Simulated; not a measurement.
TlBr under changes of volume

One of the cells (37.328 Å³/atom); the others are scaled copies at fixed shape and fractional positions:

```
Tl Br
1.0
     0.00000    3.34204    3.34204
     3.34204    0.00000    3.34204
     3.34204    3.34204    0.00000
Tl Br
1 1
Direct
  0.00000 0.00000 0.00000
  0.50000 0.50000 0.50000
```

The cell comes from a database or a generator and needn't be the stable form of this composition.

```yaml
Program: an electronic-structure code
Functional: PBE
Potentials_or_basis: all-electron LAPW, scalar-relativistic
Cutoff: 160 eV (chosen from the basis error)
Basis_error_allowed: 0.0005 eV/atom
k_mesh: 7 × 7 × 7
Occupations: fermi-dirac, width 0.05 eV
Spin: no spin polarisation
```

```csv
volume (Å³/atom),energy over the lowest point (meV/atom),pressure (GPa),gap on the mesh (eV)
35.088,22.57,2.1,2.25
35.835,?,?,?
36.582,7.59,1.1,2.38
37.328,3.30,0.7,2.43
38.075,0.84,0.3,2.49
38.821,0.00,0.0,2.54
39.568,0.61,-0.3,2.58
```

Problem. What does the run at 35.835 Å³/atom give?

Solution. Energy over the lowest point 13.93 meV/atom; pressure 1.6 GPa; gap on the mesh 2.31 eV.

Worked out: A Birch-Murnaghan fit of order 3 (a polynomial in V^(-2/3)) to the other rows has its minimum at 38.87 Å³/atom with B0 = V·E''(V) = 16.1 GPa and B' = 5.0. It gives 13.93 meV/atom at 35.835 Å³/atom, against the run's 13.93, and -dE/dV = 1.6 GPa, against 1.6. A parabola through the other rows of the gap, of slope 3.07 eV per unit of ln V (its deformation potential) there, gives 2.32 eV, against the run's 2.31.

Energies are extrapolated to zero smearing.

Caveats: spin-orbit coupling is left out, which as a rule narrows the gap of such compounds by several tenths of an eV; an odd mesh through Γ misses points on the zone boundary, where band edges often lie.

Time and hardware: 7 timed runs behind this (PBE single point; inputs of 2 atoms) took 7.4 to 8.7 s of wall time each (median 7.8 s), on one thread of Intel Xeon Platinum 8259CL (Skylake/Cascade Lake). Launch command: `dft run input.yaml --threads 1 --pin off --max-ram 3072MiB --backend cpu --events-out ev --progress --plain --runs-dir out`. The hosts were shared, so the times are rough. The program was a development build.
